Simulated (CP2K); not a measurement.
## CaF$_{2}$: one setting at a time in CP2K

Simulated with CP2K 2026.2. This is a test of settings. The cell began as a measured structure and was relaxed with r2SCAN in plane waves (unnamed code). All runs are without spin polarisation.

It is cubic, Fm-3m (No. 225); a = 5.439 Å in the conventional setting, 13.41 Å³ an atom. Around Ca lie 8 F at 2.36 Å; around F lie 4 Ca at 2.36 Å.

The base run uses PBE in the SZV-MOLOPT-SR basis.

```
&GLOBAL
 PROJECT run
 RUN_TYPE ENERGY_FORCE
 PRINT_LEVEL LOW
&END GLOBAL
&FORCE_EVAL
 METHOD QS
 STRESS_TENSOR ANALYTICAL
 &DFT
  BASIS_SET_FILE_NAME BASIS_MOLOPT
  POTENTIAL_FILE_NAME GTH_POTENTIALS
  &QS
   EXTRAPOLATION USE_GUESS
  &END QS
  &MGRID
   CUTOFF 700
   REL_CUTOFF 50
  &END MGRID
  &XC
   &XC_FUNCTIONAL PBE
   &END XC_FUNCTIONAL
  &END XC
  &KPOINTS
   SCHEME MONKHORST-PACK 5 5 5
   SYMMETRY F
   FULL_GRID F
  &END KPOINTS
  &SCF
   ADDED_MOS 9
   EPS_SCF 1e-6
   MAX_SCF 80
   &DIAGONALIZATION
   &END DIAGONALIZATION
   &MIXING
    METHOD BROYDEN_MIXING
    ALPHA 0.3
   &END MIXING
   &SMEAR
    METHOD FERMI_DIRAC
    ELECTRONIC_TEMPERATURE [K] 232
   &END SMEAR
   &PRINT
    &ITERATION_INFO
    &END ITERATION_INFO
   &END PRINT
  &END SCF
  &PRINT
   &BAND_STRUCTURE
    FILE_NAME bands.bs
    ADDED_MOS 6
    &KPOINT_SET
     UNITS B_VECTOR
     SPECIAL_POINT 0.00000000 0.00000000 0.00000000
     NPOINTS 0
    &END KPOINT_SET
    &KPOINT_SET
     UNITS B_VECTOR
     SPECIAL_POINT 0.50000000 0.00000000 0.50000000
     NPOINTS 0
    &END KPOINT_SET
    &KPOINT_SET
     UNITS B_VECTOR
     SPECIAL_POINT 0.62500000 0.25000000 0.62500000
     NPOINTS 0
    &END KPOINT_SET
    &KPOINT_SET
     UNITS B_VECTOR
     SPECIAL_POINT 0.37500000 0.37500000 0.75000000
     NPOINTS 0
    &END KPOINT_SET
    &KPOINT_SET
     UNITS B_VECTOR
     SPECIAL_POINT 0.50000000 0.50000000 0.50000000
     NPOINTS 0
    &END KPOINT_SET
    &KPOINT_SET
     UNITS B_VECTOR
     SPECIAL_POINT 0.50000000 0.25000000 0.75000000
     NPOINTS 0
    &END KPOINT_SET
    &KPOINT_SET
     UNITS B_VECTOR
     SPECIAL_POINT 0.00000000 0.50000000 0.50000000
     NPOINTS 0
    &END KPOINT_SET
   &END BAND_STRUCTURE
  &END PRINT
 &END DFT
 &SUBSYS
  &CELL
   A 3.84608514 0.00000000 0.00000000
   B 1.92304257 3.33080744 0.00000000
   C 1.92304257 1.11026915 3.14031537
  &END CELL
  &COORD
   SCALED
   Ca -0.00000000 0.00000000 0.00000000
   F 0.25000000 0.25000000 0.25000000
   F 0.75000000 0.75000000 0.75000000
  &END COORD
  &KIND Ca
   BASIS_SET SZV-MOLOPT-SR-GTH
   POTENTIAL GTH-PBE
  &END KIND
  &KIND F
   BASIS_SET SZV-MOLOPT-SR-GTH
   POTENTIAL GTH-PBE
  &END KIND
 &END SUBSYS
 &PRINT
  &STRESS_TENSOR
  &END STRESS_TENSOR
  &FORCES
  &END FORCES
 &END PRINT
&END FORCE_EVAL
```

Command: `cp2k.psmp -i run.inp`. It took 4.5 s on 2 threads of Arm Neoverse V2 (shared host), peak memory 0.29 GiB.

It converged with a gap of 4.15 eV and a pressure of 16.17 GPa (positive in compression). Pressures on CP2K's grid carry noise of some tenths of a GPa.

Each further run moved one setting: ELECTRONIC_TEMPERATURE (smearing temperature in K); CUTOFF (density grid cutoff in Ry); XC_FUNCTIONAL (functional, with the PBE potentials kept); KPOINTS (Monkhorst-Pack mesh). Changes are from the base run, which isn't itself converged in every setting; energies of another Hamiltonian, functional, basis or charge aren't compared, and those at a high electronic temperature are mostly its entropy term. CP2K's gap is over the listed points.

```csv
setting,how it ended,gap change (eV),energy change (meV/atom),pressure change (GPa),time (s)
ELECTRONIC_TEMPERATURE = 1000,converged,0.00,0.0,0.00,4.5
CUTOFF = 280,converged,-0.01,-21.1,0.28,3.6
XC_FUNCTIONAL = OLYP,converged,1.00,–,4.26,4.3
KPOINTS = 7x7x7,converged,0.00,0.0,0.01,5.9
KPOINTS = 3x3x3,converged,-0.02,10.9,0.17,3.8
CUTOFF = 30 (poor on purpose),converged,0.94,-41570.4,1286.55,2.5
```

ELECTRONIC_TEMPERATURE = 1000 changes nothing that matters here. KPOINTS = 7x7x7 changes nothing that matters here.
